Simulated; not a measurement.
Crystal: CuNi.

```
Cu Ni
1.0
     2.47156    0.00000    0.00000
    -1.23578    2.14044    0.00000
     0.00000    0.00000    4.09997
Cu Ni
1 1
Direct
  0.00000 0.00000 0.50000
  0.66667 0.33333 0.00000
```

The cell comes from a database or a generator and needn't be the stable form of this composition.

```yaml
Program: an electronic-structure code
Task: relaxation of cell and atoms
Functional: PBEsol0
Potentials_or_basis: built-in PAW
Cutoff: "420 eV (not typed: the program's choice for these potentials)"
k_mesh: 6 × 6 × 4
Occupations: fermi-dirac, width 0.05 eV
Spin: collinear spin, ferromagnetic start
Starting_moments: "[0.6, 1.0] μB"
```

At the start: volume 10.84 Å³/atom.

Problem. Where does the relaxation end?

Solution. It ends after 5 steps and the volume is 10.66 Å³/atom (-1.7 %); space group P-6m2 (No. 187, to 0.05 Å); moment 0.03 μB per cell.

Step by step:
| step | energy change (eV) | largest force (eV/Å) | volume (Å³) |
| --- | --- | --- | --- |
| 1 | 0.0000 | 0.0000 | 21.69 |
| 2 | -0.0033 | 0.0000 | 21.52 |
| 3 | -0.0051 | 0.0000 | 21.30 |
| 4 | -0.0051 | 0.0000 | 21.31 |
| 5 | -0.0041 | 0.0000 | 21.31 |

Final structure:
```cif
data_structure
_symmetry_space_group_name_H-M 'P 1'
_symmetry_Int_Tables_number 1
_cell_length_a 2.4537
_cell_length_b 2.4537
_cell_length_c 4.0877
_cell_angle_alpha 90.000
_cell_angle_beta 90.000
_cell_angle_gamma 120.000
_cell_volume 21.31
loop_
_atom_site_label
_atom_site_type_symbol
_atom_site_fract_x
_atom_site_fract_y
_atom_site_fract_z
_atom_site_occupancy
Cu1 Cu 0.00000 0.00000 0.50000 1
Ni1 Ni 0.66667 0.33333 0.00000 1
```

Caveat: the k mesh is coarse (spacing up to 0.49 Å⁻¹), so the values aren't converged, least of all with exact exchange; the magnetic or orbital state may not be the lowest; the plane-wave basis is chosen anew once the cell has moved, so the energies of steps on either side of that aren't comparable; the pressure holds a Pulay correction of +0.4 GPa for the finite cutoff; the PAW data sets come from PBE, with cores solved anew for the run's functional, which leaves a small shift of forces and pressure; the starting moments weren't kept.

The PBEsol0 cell relaxation behind this (2 atoms in its input) took 84 s of wall time on one NVIDIA H100 GPU, with 2 threads of AMD EPYC 7R13 (Zen 3). The host was shared, and the program was a development build.
